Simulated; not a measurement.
# CrBr2 (C2/m): further runs, part 3 of 3

Earlier steps stand in the parts before.

## Step 4: Born charges and dielectric tensor, PBE, collinear spin, ferromagnetic start

Input file input.yaml:

```yaml
crystal:
  lattice:
    - [3.744669, -1.831055, 0.0]
    - [3.744669, 1.831055, 0.0]
    - [-0.726847, 0.0, 6.465946]
  atoms:
    - { symbol: Br, position: [0.354226, 0.354226, 0.766772] }
    - { symbol: Br, position: [0.645774, 0.645774, 0.233228] }
    - { symbol: Cr, position: [0.0, 0.0, 0.0], spin: 3.0 }
hamiltonian:
  xc: pbe
  pseudopotentials: { kind: paw }
magnetization:
  spin_polarized: true
kpoints:
  mp_grid: { grid: [8, 8, 4] }
scf:
  occupations: { method: gaussian, width: 0.01 }
output:
  eigenvalues: true
dielectric:
  method: response
```

Potentials or basis: built-in PAW.

The run is started by

```sh
$ dft run input.yaml --threads 2 --pin off --max-ram 5632MiB --backend cpu --events-out ev --progress --plain --runs-dir out
```

The program printed:

```text
Warning: RAYON_NUM_THREADS=2 ignored (pool sized by the plan → 2); use --threads N
Engine: dft, x86_64-unknown-linux-gnu
Pseudopotentials: kind: paw
Pseudopotential: Br, paw, valence charge 7, recommended cutoff 420 eV (normal), Br.paw
Pseudopotential: Cr, paw, valence charge 14, recommended cutoff 420 eV (normal), Cr.paw
Functional definition: PBE
  parameter kappa = 0.804
  parameter beta = 0.06672455060314922
  exchange = pbe_x(kappa = kappa, mu = beta*pi^2/3)
  correlation = pbe_c(beta = beta)
Crystal: 3 atoms, lattice volume = 88.670 Å³
Basis set: ecut = 420 eV, 1723 PW (Γ), exchange–correlation on 60×60×90 points (8 copies of the dense FFT grid, shifted against one another)
Bands: 20, of which v1, the nominal top of the filled ones, is band 14 counted from 1 (13 counted from 0)
Symmetry: 4 space group operations
Space group: C2/m (ITA 12), of the structure as read, at distance tolerance 4.5e-5 Å
Magnetic group: BNS 12.58 (UNI 65), of the structure as read, at distance tolerance 4.5e-5 Å
k-points: 78 of 256
Non-local potential: Br, projectors of the file, l = 0: 2, l = 1: 2, l = 2: 2
Non-local potential: Cr, projectors of the file, l = 0: 3, l = 1: 2, l = 2: 3, l = 3: 1
PAW form: soft (Blöchl's): semilocal exchange-correlation on the pseudo side does not see the compensation charge
PAW one-centre angular grid: Br, 110 points (default); XC on 64 Gauss nodes
PAW one-centre angular grid: Cr, 590 points (default); XC on 64 Gauss nodes
Initial density: superposition of atomic densities (chi_scale 0.1, normalization cell, long waves kept (reshape's long-wave potential 0.18 eV rms))
Starting moments: Σ|m| = 3 μB on 1 of 3 sites
Initial wavefunctions: pseudopotential atomic-orbital guess
Functional: x = pbe(κ = 0.804, μ = 0.2195149727645171), c = pbe(β = 0.06672455060314922)
SCF 1 converged in 10 iterations: F = -8946.020266 eV  dr2 = 1.94e-8
a single point of the input's cell can leave the moments in the input for a lower state (scf.lower_state_search): this run first made a single point of its cell. This run's own SCFs start from the density of the state that the single point found, with the moments in the input. The single point stayed on the moments in the input.
k-points: 132 of 256 (irreducible under 1 space group operation, time reversal used)
Initial density: read from a saved state, or passed on in memory by an earlier SCF of this step, an earlier step, the calling program or the single point that the run made first
Stability of the state it starts from, as read at its close in the collinear treatment: not read negative (Ritz values of 1 − χ₀K, real part plus size of imaginary part, from 0.83 to 0.94, by its mixing steps under the symmetry group of the SCF that read it); its run was given moments
Starting moments: Σ|m| = 3 μB on 1 of 3 sites; this step starts from the density that it was given
iter 1 solved again at ethr=4.98e-7 eV; its pass at ethr=3.10e-3 eV (dr2=1.39e-4 eV) is discarded
SCF iter   1: F=—  HF=-8946.020268 eV  |F-HF|=—  |Δ(HF+E_count)|=         —  Δρ=2.70e-6 (↑2.70e-6 ↓1.27e-6)  dr2=1.42e-8  dr2_m=6.75e-10  M=4.000 μB ∫|m|=4.197 μB  β_m=0.65  ethr=4.98e-7  ⟨swp⟩=4.1  Hψ=43587  notcnv=0
eigensolver tolerance schedule: the retry pair's looser diagonalisation over-reported the residual by 9801.36 of it (diagonalisation noise at an unbounded share of the residual, at the tolerance the schedule requests for it); recorded, not acted on — ethr = c·dr2/N_el stays at c = 1.0e-1
preconditioner: auto → Resta (q_TF=auto, 2.251 Å⁻¹)  ε∞=4.5  [insulator: Δε(μ)=0.513 eV  Ē_g=9.418 eV  σ=0.010 eV  W_gap=1.00  n_scr=22 (ndim 8)  ℏωp=17.6 eV  f_vac=0.110  D(μ)=0.00/eV (n_scr^D=0)  ε∞_Penn≈4.5]
spin=Collinear: Resta preconditioning applied to the charge; magnetization (m = ρ↑ − ρ↓) channel mixes plain (no charge-response kernel on spin).
SCF iter   2: F=—  HF=-8946.020266 eV  |F-HF|=—  |Δ(HF+E_count)|=   1.64e-6  Δρ=1.48e-6 (↑1.48e-6 ↓6.49e-7)  dr2=3.84e-9  dr2_m=3.09e-10  M=4.000 μB ∫|m|=4.197 μB  β_m=0.43  ethr=5.08e-11  ⟨swp⟩=3.6  Hψ=11830  notcnv=0
SCF iter   3: F=—  HF=-8946.020266 eV  |F-HF|=—  |Δ(HF+E_count)|=   2.01e-9  Δρ=5.35e-7 (↑5.35e-7 ↓5.11e-7)  dr2=1.87e-9  dr2_m=1.00e-11  M=4.000 μB ∫|m|=4.197 μB  β_m=0.71  ethr=1.37e-11  ⟨swp⟩=2.6  Hψ=8500  notcnv=0
SCF iter   4: F=—  HF=-8946.020266 eV  |F-HF|=—  |Δ(HF+E_count)|=   5.88e-9  Δρ=1.41e-7 (↑1.12e-7 ↓1.41e-7)  dr2=5.45e-11  dr2_m=1.98e-12  M=4.000 μB ∫|m|=4.197 μB  β_m=0.71  ethr=6.69e-12  ⟨swp⟩=2.0  Hψ=7585  notcnv=0
SCF iter   5: F=-8946.020266 eV  HF=-8946.020266 eV  |F-HF|=3.64e-12  |Δ(HF+E_count)|=  1.07e-10  Δρ=7.01e-8 (↑7.01e-8 ↓6.15e-8)  dr2=1.01e-11  dr2_m=9.66e-13  M=4.000 μB ∫|m|=4.197 μB  ethr=1.00e-12  ⟨swp⟩=1.0  Hψ=12724  notcnv=0
SCF 2 converged in 5 iterations: F = -8946.020266 eV  dr2 = 1.01e-11
NSCF: frozen V_eff on 3 k-points
DFPT response loops at Γ: preconditioner auto → Resta (q_TF=auto, 2.251 Å⁻¹)  ε∞=10.8 (no band partly filled); β = 1.00, the filter's whole step (`scf.mixing.beta` (0.30) is not read by the response loops at its default; to damp them type it under 1.00, their step now; it binds the ground state too); Broyden in place of MSR1
── the response to a field inside a basis, on 8×8×4 k-points: an SCF that follows is theirs, and a resumed run solves both again ──
Bands: 17, of which v1, the nominal top of the filled ones, is band 14 counted from 1 (13 counted from 0)
k-points: 72 of 256
Initial density: handed on by an earlier stage of this run
Initial wavefunctions: pseudopotential atomic-orbital guess (no wavefunctions were taken with the density)
Eigensolver: Dense (144 Hₖ)
SCF iter   1: F=—  HF=-8946.016374 eV  |F-HF|=—  |Δ(HF+E_count)|=         —  Δρ=6.52e-5 (↑6.52e-5 ↓5.03e-5)  dr2=4.54e-6  dr2_m=6.36e-7  M=4.000 μB ∫|m|=4.198 μB  β_m=0.65  ethr=1.00e-1
preconditioner: auto → Resta (q_TF=auto, 2.251 Å⁻¹)  ε∞=6.2  [insulator: Δε(μ)=0.541 eV  Ē_g=7.745 eV  σ=0.010 eV  W_gap=1.00  n_scr=22 (ndim 8)  ℏωp=17.6 eV  f_vac=0.110  D(μ)=0.00/eV (n_scr^D=0)  ε∞_Penn≈6.2]
spin=Collinear: Resta preconditioning applied to the charge; magnetization (m = ρ↑ − ρ↓) channel mixes plain (no charge-response kernel on spin).
SCF iter   2: F=—  HF=-8946.016378 eV  |F-HF|=—  |Δ(HF+E_count)|=   3.13e-6  Δρ=2.04e-5 (↑2.04e-5 ↓1.89e-5)  dr2=2.04e-7  dr2_m=7.88e-8  M=4.000 μB ∫|m|=4.198 μB  β_m=0.59  ethr=1.62e-8
SCF iter   3: F=—  HF=-8946.016380 eV  |F-HF|=—  |Δ(HF+E_count)|=   2.51e-6  Δρ=8.01e-6 (↑8.01e-6 ↓5.74e-6)  dr2=1.76e-7  dr2_m=7.90e-9  M=4.000 μB ∫|m|=4.198 μB  β_m=0.77  ethr=7.27e-10
SCF iter   4: F=—  HF=-8946.016381 eV  |F-HF|=—  |Δ(HF+E_count)|=   9.06e-7  Δρ=5.44e-6 (↑5.44e-6 ↓3.74e-6)  dr2=1.30e-7  dr2_m=1.94e-9  M=4.000 μB ∫|m|=4.198 μB  β_m=0.88  ethr=6.28e-10
SCF iter   5: F=—  HF=-8946.016381 eV  |F-HF|=—  |Δ(HF+E_count)|=   2.20e-7  Δρ=7.34e-6 (↑7.34e-6 ↓1.53e-6)  dr2=4.75e-8  dr2_m=7.75e-9  M=4.000 μB ∫|m|=4.198 μB  β_m=0.80  ethr=4.63e-10
SCF iter   6: F=-8946.016381 eV  HF=-8946.016381 eV  |F-HF|=1.98e-8  |Δ(HF+E_count)|=   1.69e-8  Δρ=3.31e-6 (↑3.31e-6 ↓1.34e-6)  dr2=2.13e-8  dr2_m=8.75e-10  M=4.000 μB ∫|m|=4.198 μB  ethr=1.70e-10
SCF 1 converged in 6 iterations: F = -8946.016381 eV  dr2 = 2.13e-8
DFPT response loops at Γ: preconditioner auto → Resta (q_TF=auto, 2.251 Å⁻¹)  ε∞=10.5 (no band partly filled); β = 1.00, the filter's whole step (`scf.mixing.beta` (0.30) is not read by the response loops at its default; to damp them type it under 1.00, their step now; it binds the ground state too); Broyden in place of MSR1
SCF converged after 5 iterations
Magnetization: 4.0000 μB (16.0000 up, 12.0000 down)
Absolute magnetization: 4.1938 μB (∫|ρ↑−ρ↓|, with the PAW one-centre terms)
Spin contamination: 0.0348 ħ² per cell (⟨S²⟩ above its minimum at these occupations)
Per-site moments (μB) at R_I (Å): [(-0.015198183815648946, 1.0498472339457958), (-0.015198183815649097, 1.049847233945796), (3.5060169025205217, 1.0498472339457958)]
Free energy (F): -8946.020266 eV
Harris-Foulkes:  -8946.020266 eV  (|F-HF|=3.64e-12)
Internal energy: -8946.020266 eV  (E = F + TS)
E sigma→0 (E₀):  -8946.020266 eV
Fermi energy:    4.927791 eV
--- Per-component energies (eV) ---
  E_band       = -373.580293
  E_kinetic    = 606.808476
  E_local      = -3157.883654  (includes V_loc(G=0)·N_el)
  E_nonlocal   = 226.695441
  E_hartree    = 1300.941346
  E_xc         = -665.284461
  E_vxc        = -380.676292  (∫ρ·V_xc dr)
  E_paw        = -5693.961451  (= ΣΔE_a)
  E_vpaw       = -270.407409  (= ΣTr[D̂ρ^β])
  E_aug_tail   = 0.000352  (compensation charges beyond the density's cutoff)
  E_ewald      = -1563.336315
  E_smearing   = -0.000000  (= −TS)
  E_closure    = 0.000000  (closes the sum)
  Σ components = -8946.020266   (vs F -8946.020266, Δ=0.00e0)
--- Band table (eV; the first three rows and the last of 264) ---
  k-point 0 ↑: bands = ["-67.9427", "-39.4332", "-39.4311", "-39.1253", "-11.1859", "-10.6023", "-0.8014", "0.8474", "0.9857", "2.2788", "2.2870", "2.3662", "3.1245", "3.6007", "3.7313", "4.5403", "5.7134", "7.2699", "8.4570", "11.1507"]
  k-point 1 ↑: bands = ["-67.9427", "-39.4332", "-39.4311", "-39.1253", "-11.1475", "-10.6502", "-0.5856", "0.8607", "1.0006", "1.8811", "2.2489", "2.2563", "3.1615", "3.6001", "3.7370", "4.5779", "5.7528", "7.8188", "8.5245", "11.0498"]
  k-point 2 ↑: bands = ["-67.9427", "-39.4332", "-39.4311", "-39.1253", "-11.1002", "-10.7070", "-0.2910", "0.8744", "1.0229", "1.3698", "2.2170", "2.2255", "3.1765", "3.5996", "3.7407", "4.6091", "5.7921", "8.4867", "8.5839", "10.7843"]
  k-point 131 ↓: bands = ["-64.2123", "-35.9887", "-35.9833", "-34.9685", "-10.8468", "-10.6133", "-0.5761", "0.0784", "1.3275", "1.5657", "1.9268", "1.9847", "6.1408", "7.2232", "7.5099", "7.5755", "7.9045", "9.3496", "9.5996", "11.4374"]
--- Dielectric response (ions clamped): 3 representative field directions + reference, inside a basis on a mesh of 256 k-points (Σ response iterations 18) ---
  ε∞ (high-frequency dielectric tensor):
        4.134300     0.000000     0.243358
        0.000000     4.956004     0.000000
        0.243358     0.000000     3.456380
  Born effective charges Z* (e; rows j = field, columns β = displacement):
    site 0:
        -0.88467    0.00000   -0.09473
         0.00000   -1.30262    0.00000
        -0.11253    0.00000   -0.49939
    site 1:
        -0.88467    0.00000   -0.09473
         0.00000   -1.30262    0.00000
        -0.11253    0.00000   -0.49939
    site 2:
         1.76935    0.00000    0.18946
         0.00000    2.60523    0.00000
         0.22507    0.00000    0.99877
  Z* charge neutrality: 2.087e-3 e pre-enforcement
  solved inside a basis spanned on kpoints, on 8×8×4 k-points, its susceptibility summed on 10×10×6: ε∞ is read to err by 1.4e-2, Z* by 1.6e-2 e (field_mesh: kpoints solves on kpoints); Z* is corrected for what the basis lacks
```

It took 62 s on 2 threads of AMD EPYC 9R45 (Zen 5), shared host; peak memory 1.7 GiB.

Results:

| Item | Value |
| --- | --- |
| Free energy | -8946.0203 eV |
| Band gap on the k mesh | 0.51 eV, indirect (least direct gap 0.71 eV) |
| Net moment | 4.00 μB per cell |
| Absolute moment | 4.19 μB per cell |
| Site moments | Br -0.02; Cr +3.51 μB |
| Electronic dielectric tensor (diagonal) | 4.13, 4.96, 3.46 |
| Born charges (mean of the diagonal) | Br -0.90; Cr +1.79 e |

Electronic dielectric tensor:
```
4.13 0.00 0.24
0.00 4.96 0.00
0.24 0.00 3.46
```

Born effective charge tensors (e):
atom 1, Br
```
-0.88  0.00 -0.09
 0.00 -1.30  0.00
-0.11  0.00 -0.50
```
atom 2, Br
```
-0.88  0.00 -0.09
 0.00 -1.30  0.00
-0.11  0.00 -0.50
```
atom 3, Cr
```
1.77 0.00 0.19
0.00 2.61 0.00
0.23 0.00 1.00
```

Caveat: the gap is small at this level, which inflates the dielectric constant; this functional lacks dispersion, which binds the layers, so the pressure and a relaxed spacing across them are unreliable. A k mesh can miss the band edges.

## Step 5: The runs side by side

```csv
task,level,k mesh,cutoff (eV),smearing,points for each segment of the path,mesh quality,gap on the mesh (eV),pressure (GPa),moment (μB),largest force (eV/Å)
band structure,r2SCAN,8 × 8 × 4,500,fermi-dirac 0.05 eV,14,not flagged,1.07,-0.7,4.00,0.10
band structure,r2SCAN50,4 × 4 × 2,500,fermi-dirac 0.05 eV,4,coarse,7.42,-0.2,4.00,0.11
Born charges and dielectric tensor,PBE,8 × 8 × 4,420,gaussian 0.01 eV,-,not flagged,0.51,-,4.00,-
```

Alike in all rows: potentials or basis built-in PAW; spin collinear, ferromagnetic start; cell as given.

Caveats: some runs use coarse meshes; the magnetic or orbital state may not be the lowest (some runs); the PAW data sets come from PBE, with cores solved anew for the run's functional, which leaves a small shift of forces and pressure (some runs); the thresholds are loose for stress (some runs); the gap is small at this level, which inflates the dielectric constant (some runs); this functional lacks dispersion, which binds the layers, so the pressure and a relaxed spacing across them are unreliable (some runs).

Total energies depend on the potentials used, so only differences within one code and one set of settings carry meaning.
